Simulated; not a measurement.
**CaCl₂: enthalpy against pressure**

CaCl₂, Fm-3m, a = 6.624 Å. This isn't the usual stable structure of the compound. The program: PBEsol, PAW, 420 eV, Γ-centred 6×6×6 mesh on 3 atoms, Gaussian smearing 0.02 eV; no spin polarisation. Cell and atoms are relaxed at each pressure, and no other structure is tried, so the rows at high pressure may lie past a change of phase. y is the enthalpy over the state at zero pressure; there V0 = 24.223 Å³/atom. The pressures are the targets, met within 0.03 GPa.

```tsv
P (GPa)	y (eV/atom)
-3.0	-0.4720
0.0	0.0000
3.0	0.4399
8.0	?
15.0	2.0116
30.0	3.7316
60.0	6.7341
```

Problem. Fit y = c1 P + c2 P² + c3 P³ to the other rows, say what c1 and c2 mean, and predict the missing value.

Solution. Least squares on the rows shown. y = 0.14864 P − 0.0010206 P² + 6.8997×10⁻⁶ P³. Since dH/dP = V, c1 is V0: 0.14864 eV/GPa × 160.2 = 23.812 Å³ against 24.223; c2 = −V0/(2B0) gives B0 = 73 GPa, where a Birch–Murnaghan fit to the volumes of the same runs (not shown) gives 44 GPa: a cubic over this range folds the higher terms into c2. Above P = −c2/(3 c3) = 49 GPa the cubic's slope, the volume, would rise with pressure, so the form fails there. At P = 8.0 the fit asked for gives 1.1273 eV/atom. The run gave 1.1245 eV/atom, so the fit is 0.0028 eV/atom too high, within the rms miss on the fitted rows (0.0094 eV/atom).

The mesh isn't the same in all rows (6×6×6, 8×8×8).

Cost: 14 of the runs behind this (inputs of 3 atoms) took 2 to 6 s of wall time each (median 3.3 s), on one thread (processor not recorded). Of these: PBEsol cell relaxation, 3.5 s. The program was a development build.
